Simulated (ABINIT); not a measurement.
**BeB2 in ABINIT: convergence with cutoff**

Crystal: BeB2.

```
B Be
1.0
     2.92969    0.00000    0.00000
    -1.46485    2.53719    0.00000
     0.00000    0.00000    2.87733
B Be
2 1
Direct
  0.66667 0.33333 0.50000
  0.33333 0.66667 0.50000
  0.00000 0.00000 0.00000
```

The cell comes from a database or a generator and needn't be the stable form of this composition.

- Program: ABINIT 10.8.3 (patched build)
- Task: single point
- Functional: RPBE
- Potentials or basis: SPMS NC PBE v1.0
- Cutoff: 327 eV
- k mesh: 10 × 10 × 9
- Occupations: gaussian, width 0.1 eV
- Spin: no spin polarisation

These are the settings of the first run; the series varies cutoff, with any setting tied to it.

Hardware: 1 thread of Arm Neoverse V1 (shared host).

| cutoff | energy less the tightest run, at zero smearing (meV/atom) | SCF cycles | CPU time (s) | peak memory (GiB) |
| --- | --- | --- | --- | --- |
| 12 Ha | 2072.97 | 8 | 4 | 0.06 |
| 15 Ha | 629.80 | 8 | 5 | 0.06 |
| 18 Ha | 171.11 | 8 | 8 | 0.06 |
| 21 Ha | 45.56 | 8 | 8.7 | 0.06 |
| 25.5 Ha | 8.47 | 8 | 12 | 0.06 |
| 30 Ha | 1.27 | 8 | 16 | 0.07 |
| 34.5 Ha | 0.19 | 8 | 18 | 0.07 |
| 40.5 Ha | 0.07 | 8 | 21 | 0.07 |
| 48 Ha | 0.00 | 8 | 30 | 0.08 |

Against the tightest run, the energy stays within 1 meV/atom from 34.5 Ha on. The tightest run that finished is the yardstick and may itself not be fully converged.
